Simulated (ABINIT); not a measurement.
MoPt:

```
CELL_PARAMETERS angstrom
2.82147 0.00000 0.00000
-1.41074 2.44347 0.00000
0.00000 0.00000 4.52709
ATOMIC_POSITIONS crystal
Pt 0.33333 0.66667 0.50000
Mo 0.66667 0.33333 0.00000
```

The cell comes from a database or a generator and needn't be the stable form of this composition.

| Property | Result |
| --- | --- |
| Program | ABINIT 10.8.3 (patched build) |
| Task | relaxation of cell and atoms |
| Functional | LDA |
| Potentials or basis | JTH PAW LDA v2.0 |
| Cutoff | 435 eV |
| k mesh | 11 × 11 × 6 |
| Occupations | fermi-dirac, width 0.05 eV |
| Spin | no spin polarisation |

At the start: pressure -15.4 GPa; volume 15.61 Å³/atom.

Q: Where does the relaxation end?

A: Over 5 steps the energy falls by 43.8 meV/atom and the volume is 14.74 Å³/atom (-5.5 %); space group P-6m2 (No. 187, to 0.05 Å).

The path:
```tsv
step	energy change (eV)	largest force (eV/Å)	pressure (GPa)	volume (Å³)
1	0.0000	0.0000	-15.39	31.21
2	-0.0847	0.0000	-2.78	29.76
3	-0.0873	0.0000	0.27	29.47
4	-0.0874	0.0000	0.08	29.48
5	-0.0875	0.0000	-0.02	29.49
```

Final structure:
```cif
data_structure
_symmetry_space_group_name_H-M 'P 1'
_symmetry_Int_Tables_number 1
_cell_length_a 2.7641
_cell_length_b 2.7641
_cell_length_c 4.4568
_cell_angle_alpha 90.000
_cell_angle_beta 90.000
_cell_angle_gamma 120.000
_cell_volume 29.49
loop_
_atom_site_label
_atom_site_type_symbol
_atom_site_fract_x
_atom_site_fract_y
_atom_site_fract_z
_atom_site_occupancy
Pt1 Pt 0.33333 0.66667 0.50000 1
Mo1 Mo 0.66667 0.33333 0.00000 1
```

Cost: the LDA cell relaxation behind this (2 atoms in its input) took 2.3 min on one thread of Arm Neoverse V2. Command: `abinit run.abi > log 2>&1`. The host was shared with other jobs.
